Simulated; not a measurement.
# Zone-centre phonons of AlIr at 5 GPa: input and output

Level of theory: DFT PBE, scalar-relativistic, plane waves, PAW.

It can be run as:
```bash
dft run input.yaml --threads 1 --pin off --backend cpu --events-out ev --progress --plain --runs-dir out  # memory cap (--max-ram) not shown
```

Input (bare energies are in eV):
```yaml
crystal:
  lattice:
    - [2.9957800614, 0.0, 0.0]
    - [0.0, 2.9957800614, 0.0]
    - [0.0, 0.0, 2.9957800614]
  atoms:
    - { symbol: Al, position: [0.0, 0.0, 0.0] }
    - { symbol: Ir, position: [0.5, 0.5, 0.5] }
basis:
  ecutwfc: 420
kpoints:
  mp_grid: { grid: [14, 14, 14] }
hamiltonian:
  xc: pbe
scf:
  occupations: { method: fermi_dirac, width: 0.15 }
output:
  eigenvalues: true
phonons:
  method: dfpt
  eigenvectors: true
```

Results section of the output:
```
--- Phonons (Γ-DFPT): 2 representative perturbations + reference, on 288 of 2744 k-points (Σ response iterations 6) ---
  k mesh reduced under 8 symmetry operations, with k and −k counted as one. Each operation leaves every solved perturbation unchanged. A smaller set is not used because it would not reduce the number of displacements ...
  ASR residual: 5.018e-4 → 0.000e0 eV/Å²; symmetrization residual: 3.319e-6 eV/Å²
  ASR residual per site (eV/Å²): 2.22e-6 5.02e-4
  Γ frequencies (cm⁻¹): 0.00 0.00 0.00 292.07 292.07 292.07
  non-analytic LO–TO correction: not included (Born effective charges unavailable; polar crystals: no LO–TO splitting at Γ)
```

In a metal, frequencies and elastic constants depend on the k mesh and the smearing, soft modes and shear constants most. Spin–orbit coupling is left out, which can shift energies with elements as heavy as these. Other phases may be more stable at this pressure.

Timing: the PBE phonon run behind this took 16 s of wall time on one thread (processor not recorded). The program was a development build.
